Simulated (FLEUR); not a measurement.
# Au (Im-3m) in FLEUR: a series of runs

Runs on Au. Level: PBEsol. Tasks: equation of state.

Program: FLEUR MaX-R8.1 (later development tree). These are calculated values, not measurements. Logs are shortened: lines on timing, memory, paths and dates and some standing lists are left out, and cuts for length are marked.

## 1. The structure

The structure is cubic, space group Im-3m (No. 229). Conventional cell: a = 3.315 Å, b = 3.315 Å, c = 3.315 Å, α = 90.00°, β = 90.00°, γ = 90.00°. Au (site symmetry m-3m) has 8 Au at 2.87 Å as nearest neighbours.

This isn't the form of Au at room conditions, which is fcc.

## 2. Equation of state, PBEsol, 17.11 Å³/atom (volume scaled by 0.94)

The input, inp.xml:

```xml
<?xml version="1.0" encoding="UTF-8" standalone="no"?>
<fleurInput fleurInputVersion="0.39">
   <comment>
      Au                                                                                                  
   </comment>
   <calculationSetup>
      <cutoffs Kmax="4.1" Gmax="12.7" GmaxXC="12.7" numbands="0"/>
      <scfLoop itmax="60" minDistance="0.00001" maxIterBroyd="15" imix="Anderson" alpha="0.05" precondParam="0.0" spinf="2.0" sdNocoIR="T"/>
      <coreElectrons ctail="T" frcor="F" kcrel="0" coretail_lmax="0"/>
      <xcFunctional name="PBEs" relativisticCorrections="F"/>
      <magnetism jspins="1"/>
      <soc l_soc="F" theta="0.0" phi="0.0" spav="F"/>
      <expertModes spex="0" secvar="F"/>
      <geometryOptimization l_f="F" forcealpha="1.0" forcemix="BFGS" epsdisp="0.0005" epsforce="0.0002"/>
      <ldaU l_linMix="F" mixParam="0.05" spinf="1.0"/>
   </calculationSetup>
   <cell>
      <bzIntegration valenceElectrons="19.0" mode="hist" fermiSmearingEnergy="0.00183747">
         <kPointListSelection listName="default-1"/>
         <!-- k-points included here -->
         <xi:include xmlns:xi="http://www.w3.org/2001/XInclude" href="kpts.xml"> </xi:include>
      </bzIntegration>
      <!-- symmetry operations included here -->
      <xi:include xmlns:xi="http://www.w3.org/2001/XInclude" href="sym.xml"> </xi:include>
      <bulkLattice scale="0.9795861087">
         <bravaisMatrix>
            <row-1>   -3.1317845247897176     3.1317845247897176     3.1317845247897176</row-1>
            <row-2>    3.1317845247897176    -3.1317845247897176     3.1317845247897176</row-2>
            <row-3>    3.1317845247897176     3.1317845247897176    -3.1317845247897176</row-3>
         </bravaisMatrix>
      </bulkLattice>
   </cell>
   <atomSpecies>
      <species name="Gold (Au)" element="Au" atomicNumber="79">
         <mtSphere radius="2.46" gridPoints="829" logIncrement="0.016"/>
         <atomicCutoffs lmax="10" lnonsphr="10"/>
         <electronConfig flipSpins="F">
            <coreConfig>(1s1/2) (2s1/2) (2p1/2) (2p3/2) (3s1/2) (3p1/2) (3p3/2) (4s1/2) (3d3/2) (3d5/2) (4p1/2) (4p3/2) (4d3/2) (4d5/2) (4f5/2) (4f7/2)</coreConfig>
            <valenceConfig>(5s1/2) (5p1/2) (5p3/2) (6s1/2) (5d3/2) (5d5/2)</valenceConfig>
            <stateOccupation state="(6s1/2)" spinUp="0.500000" spinDown="0.500000"/>
         </electronConfig>
         <energyParameters s="6" p="6" d="5" f="5"/>
         <lo type="SCLO" l="0" n="5" eDeriv="0"/>
         <lo type="SCLO" l="1" n="5" eDeriv="0"/>
         <lo type="SCLO" l="1" n="5" eDeriv="1"/>
         <lo type="SCLO" l="2" n="5" eDeriv="2"/>
         <lo type="SCLO" l="3" n="5" eDeriv="2"/>
      </species>
   </atomSpecies>
   <atomGroups>
      <atomGroup species="Gold (Au)">
         <relPos label="                   1">.0000000000 .0000000000 .0000000000</relPos>
         <force calculate="T" relaxXYZ="TTT"/>
      </atomGroup>
   </atomGroups>
   <output dos="F" band="F" slice="F">
      <checks vchk="F" cdinf="F"/>
      <bandDOS minEnergy="-.5*Htr" maxEnergy="0.5*Htr" sigma="0.015" storeEVData="T"/>
      <vacuumDOS vacdos="F" integ="F" star="F" nstars="0" locx1="0.0" locy1="0.0" locx2="0.0" locy2="0.0" nstm="0" tworkf="0.0"/>
      <unfoldingBand unfoldBand="F" supercellX="1" supercellY="1" supercellZ="1"/>
      <plotting iplot="0" polar="F">
         <plot TwoD="T" vec1="  1.0  0.0  0.0" vec2="  0.0  1.0  0.0" vec3="  0.0  0.0  1.0" zero="  0.0  0.0  0.0" file="plot"/>
      </plotting>
      <chargeDensitySlicing numkpt="0" minEigenval="0.0" maxEigenval="0.0" nnne="0" pallst="F"/>
      <specialOutput eonly="F"/>
      <moessbauerParams electricFieldGradient="T" isomerShift="T" coreHyperfine="T" valenceHyperfine="T"/>
      <magneticCircularDichroism mcd="F" energyLo="-10.0" energyUp="0.0"/>
   </output>
  <!-- We include the file relax.xml here to enable relaxations (see documentation) -->
  <xi:include xmlns:xi="http://www.w3.org/2001/XInclude" href="relax.xml"> <xi:fallback/> </xi:include>
</fleurInput>
```

Potentials or basis: all-electron, FLAPW.

Command:

```sh
$ inpgen -f crystal.txt -profile fastHighL
$ # inp.xml edited to the form shown
$ fleur_MPI
```

The program printed:

```text
Welcome to FLEUR        (www.flapw.de)
      MaX-Release 8.1          (www.max-centre.eu)

 ========== k-point set info ==========
 Selected k-point list: default-1
 k-point list type: mesh
 11 x 11 x 11
 Number of k points: 56

 ------------Calculation Setup---------------------------
 Number of MPI-tasks      :            1
 Number of PE/node        :            1
 Number of OMP-threads    :            1
 Most efficient MPI parallelization for:
           1           2           4           7           8          14          28          56
 Additional eigenvalue parallelization possible
 Number of basis functions:          177
 Approximate size of matrices (H+S) per k-point:         0.000 GB
 --------------------------------------------------------
 Iteration:     1   Distance:      16.29237961 me/bohr^3
 Iteration:     2   Distance:      14.58390766 me/bohr^3
 Iteration:     3   Distance:       6.52048730 me/bohr^3
 Iteration:     4   Distance:       2.16361566 me/bohr^3
 Iteration:     5   Distance:       1.90133641 me/bohr^3
 Iteration:     6   Distance:       0.15313438 me/bohr^3
 Iteration:     7   Distance:       0.05262166 me/bohr^3
 Iteration:     8   Distance:       0.01681880 me/bohr^3
 Iteration:     9   Distance:       0.00262198 me/bohr^3
 Iteration:    10   Distance:       0.00244250 me/bohr^3
 Iteration:    11   Distance:       0.00004857 me/bohr^3
 Iteration:    12   Distance:       0.00011240 me/bohr^3
 Iteration:    13   Distance:       0.00000167 me/bohr^3

 ********************************************************************
 Run finished successfully
 Stop message:
   all done
 ********************************************************************
```

out.xml (last iteration):

```text
<iteration numberForCurrentRun="   13" overallNumber="   13">
         <energyParameters units="Htr">
            <atomicEP atomType="1" spin="1" branch="6s" branchLowest="-3.42" branchHighest="1.60" value="0.2679949307"/>
            <atomicEP atomType="1" spin="1" branch="6p" branchLowest="-1.61" branchHighest="2.56" value="0.4439271542"/>
            <atomicEP atomType="1" spin="1" branch="5d" branchLowest="-11.39" branchHighest="0.53" value="0.3117093359"/>
            <atomicEP atomType="1" spin="1" branch="5f" branchLowest="-2.43" branchHighest="2.64" value="0.7394685996"/>
            <loAtomicEP atomType="1" spin="1" branch="5s" branchLowest="-26.21" branchHighest="-3.42" value="-3.4279616064"/>
            <loAtomicEP atomType="1" spin="1" branch="5p" branchLowest="-19.46" branchHighest="-1.61" value="-1.6849509759"/>
            <loAtomicEP atomType="1" spin="1" branch="5p" branchLowest="-19.46" branchHighest="-1.61" value="-1.6849509759"/>
            <loAtomicEP atomType="1" spin="1" branch="5d" branchLowest="-11.39" branchHighest="0.53" value="0.2941702723"/>
            <loAtomicEP atomType="1" spin="1" branch="5f" branchLowest="-2.43" branchHighest="2.64" value="0.7394609917"/>
         </energyParameters>
         <eigenvalues>
            <eigenvaluesAt spin="1" ikpt="1" k_x="0.00000000" k_y="0.00000000" k_z="0.00000000">
                      -3.4284210637       -1.6354715946       -1.6354715946       -1.6354715946        0.0865596992
                       0.2722200731        0.2722200731        0.2722200731        0.3437191826        0.3437191826
                       1.0522102198        1.0522102198        1.0522102198        1.3402518805        1.3402518805
            </eigenvaluesAt>
            <eigenvaluesAt spin="1" ikpt="2" k_x="0.00000000" k_y="0.00000000" k_z="0.09090909">
                      -3.4283830770       -1.6361323838       -1.6357124154       -1.6354633718        0.0976852862
                       0.2686626906        0.2724614697        0.2801459020        0.3396092571        0.3439974610
                       1.0495520431        1.0540720344        1.0664540283        1.2493990131        1.2512997279
            </eigenvaluesAt>
            <eigenvaluesAt spin="1" ikpt="3" k_x="0.00000000" k_y="0.00000000" k_z="0.18181818">
                      -3.4282811921       -1.6379010230       -1.6363559080       -1.6354429376        0.1283502355
                       0.2594627850        0.2729806844        0.3027690301        0.3329412176        0.3449909447
                       0.9916367452        1.0351693631        1.1060603084        1.1841142970        1.2113079950
            </eigenvaluesAt>
            <eigenvaluesAt spin="1" ikpt="4" k_x="0.00000000" k_y="0.00000000" k_z="0.27272727">
                      -3.4281474915       -1.6402027730       -1.6371983794       -1.6354160083        0.1655570059
                       0.2480925977        0.2827264308        0.3324944885        0.3361750883        0.3469194832
                       0.8596572334        0.9822932863        1.1079867167        1.1618288679        1.1954123276
            </eigenvaluesAt>
         </eigenvalues>
         <bandgap value="0.0725707338" units="eV"/>
         <sumValenceSingleParticleEnergies value="-13.4520656893" units="Htr"/>
         <FermiEnergy value="0.4441922145" units="Htr"/>
         <valenceDensity>
            <mtCharges spin="1">
               <mtCharge atomType="1" total="17.3103383" s="2.4760028" p="6.2699584" d="8.5246468" f="0.0309734"/>
            </mtCharges>
            <spinDependentCharge spin="1" total="19.0000000" interstitial="1.6896617" mtSpheres="17.3103383"/>
            <totalCharge value="19.0000000000"/>
         </valenceDensity>
         <coreStates atomType="     1" atomicNumber=" 79" spin="1" kinEnergy="  21646.3273384562" eigValSum=" -11687.5760929519" lostElectrons=" 0.000204">
            <state n="1" l="0" j="0.5" energy="-2962.5220467277" weight="1.0000000000"/>
            <state n="2" l="0" j="0.5" energy="-521.8540907777" weight="1.0000000000"/>
            <state n="2" l="1" j="0.5" energy="-500.3760690597" weight="1.0000000000"/>
            <state n="2" l="1" j="1.5" energy="-432.9430408676" weight="2.0000000000"/>
            <state n="3" l="0" j="0.5" energy="-122.7401025238" weight="1.0000000000"/>
            <state n="3" l="1" j="0.5" energy="-113.0939650456" weight="1.0000000000"/>
[... 8 lines left out ...]
            <state n="4" l="3" j="2.5" energy="-2.5149263036" weight="3.0000000000"/>
            <state n="4" l="3" j="3.5" energy="-2.3747200213" weight="4.0000000000"/>
         </coreStates>
         <allElectronCharges>
            <spinDependentCharge spin="1" total="79.0000000" interstitial="1.6898627" mtSpheres="77.3101373"/>
            <totalCharge value="78.9999999949"/>
         </allElectronCharges>
         <moessbauerParams unitsHFF="kG" unitsIS="e/bohr^3" unitsEFG="Htr/bohr^2">
            <coreIsomerShift atomType="1" isTotal="2311964.62094">
               <shell n="1" l="0" isomerShift="1915022.68121"/>
               <shell n="2" l="0" isomerShift="287150.72272"/>
               <shell n="2" l="1" isomerShift="20686.15142"/>
               <shell n="3" l="0" isomerShift="65729.14906"/>
               <shell n="3" l="1" isomerShift="5308.96864"/>
               <shell n="4" l="0" isomerShift="16736.19020"/>
               <shell n="3" l="2" isomerShift="0.00218"/>
               <shell n="4" l="1" isomerShift="1330.75494"/>
               <shell n="4" l="2" isomerShift="0.00058"/>
               <shell n="4" l="3" isomerShift="0.00000"/>
            </coreIsomerShift>
            <isomerShift atomType="1" nucleusRadius="0.0001374" averageDensity="2315467.70502"/>
            <electricFieldGradient atomType="1" VXX="0.00000" VYY="0.00000" VZZ="0.00000" asymParam="0.00000">
            </electricFieldGradient>
         </moessbauerParams>
         <totalEnergy                                    value="   -19042.6691585135" units="Htr">
            <sumOfEigenvalues                            value="   -11701.0281586412">
               <coreElectrons value="-11687.5760929519"/>
               <valenceElectrons value="-13.4520656893"/>
            </sumOfEigenvalues>
            <densityCoulombPotentialIntegral value="-33107.4382920185"/>
            <densityEffectivePotentialIntegral value="-33581.9868896986"/>
            <chargeDenXCDenIntegral value="-360.2390041049"/>
            <FockExchangeEnergyValence value="0.0000000000"/>
            <FockExchangeEnergyCore value="0.0000000000"/>
            <atomTypeDependentContributions atomType="1">
               <electronNucleiInteractionDifferentMTs value="23965.3542662344"/>
               <MadelungTerm value="-44.3154732224"/>
            </atomTypeDependentContributions>
            <tkbTimesEntropy value="0.0001982715"/>
            <freeEnergy value="-19042.6693567850"/>
            <extrapolationTo0K value="-19042.6692576493"/>
         </totalEnergy>
         <densityConvergence units="me/bohr^3">
            <chargeDensity spin="1" distance="0.0000016702"/>
         </densityConvergence>
      </iteration>
```

Wall time 13 s (1 thread of Intel Xeon Platinum 8375C at 2.90GHz (Ice Lake), shared host); peak memory 0.07 GiB.

What came out:

```yaml
Free_energy: -518177.4310 eV
Band_gap_on_the_k_mesh: none (metal or under the smearing width)
Valence_electrons_inside_the_program's_atomic_spheres: Au 17.31 (radii Au 2.46 bohr)
```

## 3. Equation of state, PBEsol, 17.48 Å³/atom (volume scaled by 0.96)

Changes to inp.xml since step 2:

```diff
@@ -24,3 +24,3 @@
       <xi:include xmlns:xi="http://www.w3.org/2001/XInclude" href="sym.xml"> </xi:include>
-      <bulkLattice scale="0.9795861087">
+      <bulkLattice scale="0.9864848297">
          <bravaisMatrix>
```

Potentials or basis: all-electron, FLAPW.

Command:

```sh
$ inpgen -f crystal.txt -profile fastHighL
$ # inp.xml edited to the form shown
$ fleur_MPI
```

Run time: 16 s. Hardware: 1 thread of Intel Xeon Platinum 8375C at 2.90GHz (Ice Lake), shared host; peak memory 0.07 GiB.

The run converged. Its results:

- Free energy: -518177.4268 eV
- Band gap on the k mesh: none (metal or under the smearing width)
- Valence electrons inside the program's atomic spheres: Au 17.29 (radii Au 2.46 bohr)

## 4. Equation of state, PBEsol, 17.84 Å³/atom (volume scaled by 0.98)

Changes to inp.xml since step 3:

```diff
@@ -24,3 +24,3 @@
       <xi:include xmlns:xi="http://www.w3.org/2001/XInclude" href="sym.xml"> </xi:include>
-      <bulkLattice scale="0.9864848297">
+      <bulkLattice scale="0.9932883884">
          <bravaisMatrix>
```

Command:

```sh
$ inpgen -f crystal.txt -profile fastHighL
$ # inp.xml edited to the form shown
$ fleur_MPI
```

Run time: 17 s. Hardware: 1 thread of Intel Xeon Platinum 8375C at 2.90GHz (Ice Lake), shared host; peak memory 0.07 GiB.

The run converged. Its results:

```
Free energy                                           : -518177.4154 eV
Band gap on the k mesh                                : none (metal or under the smearing width)
Valence electrons inside the program's atomic spheres : Au 17.27 (radii Au 2.46 bohr)
```

## 5. Equation of state, PBEsol, 18.21 Å³/atom

Changes to inp.xml since step 4:

```diff
@@ -24,3 +24,3 @@
       <xi:include xmlns:xi="http://www.w3.org/2001/XInclude" href="sym.xml"> </xi:include>
-      <bulkLattice scale="0.9932883884">
+      <bulkLattice scale="1.0000000000">
          <bravaisMatrix>
```

Command:

```sh
$ inpgen -f crystal.txt -profile fastHighL
$ # inp.xml edited to the form shown
$ fleur_MPI
```

Run time: 17 s. Hardware: 1 thread of Intel Xeon Platinum 8375C at 2.90GHz (Ice Lake), shared host; peak memory 0.07 GiB.

The run converged. Its results:

```yaml
Free_energy: -518177.3980 eV
Band_gap_on_the_k_mesh: none (metal or under the smearing width)
Valence_electrons_inside_the_program's_atomic_spheres: Au 17.25 (radii Au 2.46 bohr)
```

## 6. Equation of state, PBEsol, 18.57 Å³/atom (volume scaled by 1.02)

Changes to inp.xml since step 5:

```diff
@@ -24,3 +24,3 @@
       <xi:include xmlns:xi="http://www.w3.org/2001/XInclude" href="sym.xml"> </xi:include>
-      <bulkLattice scale="1.0000000000">
+      <bulkLattice scale="1.0066227096">
          <bravaisMatrix>
```

Potentials or basis: all-electron, FLAPW.

Command:

```sh
$ inpgen -f crystal.txt -profile fastHighL
$ # inp.xml edited to the form shown
$ fleur_MPI
```

It took 14 s on 1 thread of Intel Xeon Platinum 8375C at 2.90GHz (Ice Lake), shared host; peak memory 0.07 GiB.

It converged, with:

* Free energy: -518177.3754 eV
* Band gap on the k mesh: none (metal or under the smearing width)
* Valence electrons inside the program's atomic spheres: Au 17.23 (radii Au 2.46 bohr)

## 7. Equation of state, PBEsol, 18.94 Å³/atom (volume scaled by 1.04)

Changes to inp.xml since step 6:

```diff
@@ -24,3 +24,3 @@
       <xi:include xmlns:xi="http://www.w3.org/2001/XInclude" href="sym.xml"> </xi:include>
-      <bulkLattice scale="1.0066227096">
+      <bulkLattice scale="1.0131594038">
          <bravaisMatrix>
```

Command:

```sh
$ inpgen -f crystal.txt -profile fastHighL
$ # inp.xml edited to the form shown
$ fleur_MPI
```

Run time: 16 s. Hardware: 1 thread of Intel Xeon Platinum 8375C at 2.90GHz (Ice Lake), shared host; peak memory 0.07 GiB.

Results (log left out):

* Free energy: -518177.3484 eV
* Band gap on the k mesh: none (metal or under the smearing width)
* Valence electrons inside the program's atomic spheres: Au 17.21 (radii Au 2.46 bohr)

## 8. Equation of state, PBEsol, 19.30 Å³/atom (volume scaled by 1.06)

Changes to inp.xml since step 7:

```diff
@@ -24,3 +24,3 @@
       <xi:include xmlns:xi="http://www.w3.org/2001/XInclude" href="sym.xml"> </xi:include>
-      <bulkLattice scale="1.0131594038">
+      <bulkLattice scale="1.0196128224">
          <bravaisMatrix>
```

Command:

```sh
$ inpgen -f crystal.txt -profile fastHighL
$ # inp.xml edited to the form shown
$ fleur_MPI
```

Wall time 21 s (1 thread of Intel Xeon Platinum 8375C at 2.90GHz (Ice Lake), shared host); peak memory 0.07 GiB.

The run converged. Its results:

| Quantity | Value |
| --- | --- |
| Free energy | -518177.3174 eV |
| Band gap on the k mesh | none (metal or under the smearing width) |
| Valence electrons inside the program's atomic spheres | Au 17.20 (radii Au 2.46 bohr) |

## 9. Equation of state, PBEsol

Potentials or basis: all-electron, FLAPW.

No new run: the results of the series are fitted here.

Results:

* Equilibrium volume: 17.10 Å³/atom (rough: see the caveat)
* Bulk modulus: 169 GPa (rough)

Energy against volume, from the lowest point:
```csv
volume (Å³/atom),energy (meV/atom)
17.115,0.00
17.479,4.22
17.843,15.59
18.207,33.05
18.571,55.63
18.935,82.59
19.299,113.66
```

Caveat: the minimum lies near or beyond the end of the volumes run.
